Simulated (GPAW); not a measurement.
Crystal: AgBr.

```
Ag Br
1.0
     0.00000    2.87015    2.87015
     2.87015    0.00000    2.87015
     2.87015    2.87015    0.00000
Ag Br
1 1
Direct
  0.00000 0.00000 0.00000
  0.50000 0.50000 0.50000
```

* Program: GPAW 26.7.0
* Task: relaxation of cell and atoms
* Functional: PBE
* Potentials or basis: GPAW PAW data sets (gpaw-data 1.2.1)
* Cutoff: 600 eV
* Basis: pw
* k mesh: 8 × 8 × 8
* Occupations: fermi-dirac, width 0.05 eV
* Spin: no spin polarisation

At the start: pressure 2.5 GPa; volume 23.64 Å³/atom.

Question: How do energy, volume and symmetry change on relaxing?

Answer: Over 3 steps the energy falls by 10.0 meV/atom and the volume is 24.89 Å³/atom (+5.3 %); space group Fm-3m (No. 225, to 0.05 Å).

The path:
```
step  energy change (eV)  largest force (eV/Å)  pressure (GPa)  volume (Å³)
   1              0.0000                0.0000            2.50        47.29
   2             -0.0054                0.0000            2.10        47.66
   3             -0.0200                0.0000            0.16        49.79
```

Final structure:
```cif
data_structure
_symmetry_space_group_name_H-M 'P 1'
_symmetry_Int_Tables_number 1
_cell_length_a 4.1293
_cell_length_b 4.1293
_cell_length_c 4.1293
_cell_angle_alpha 60.000
_cell_angle_beta 60.000
_cell_angle_gamma 60.000
_cell_volume 49.79
loop_
_atom_site_label
_atom_site_type_symbol
_atom_site_fract_x
_atom_site_fract_y
_atom_site_fract_z
_atom_site_occupancy
Ag1 Ag 0.00000 0.00000 0.00000 1
Br1 Br 0.50000 0.50000 0.50000 1
```

Caveat: the real-space grid changes only in steps as the cell moves.

The PBE cell relaxation behind this (2 atoms in its input) took 60 s of wall time on one thread of Arm Neoverse V1. The host was shared with other jobs.
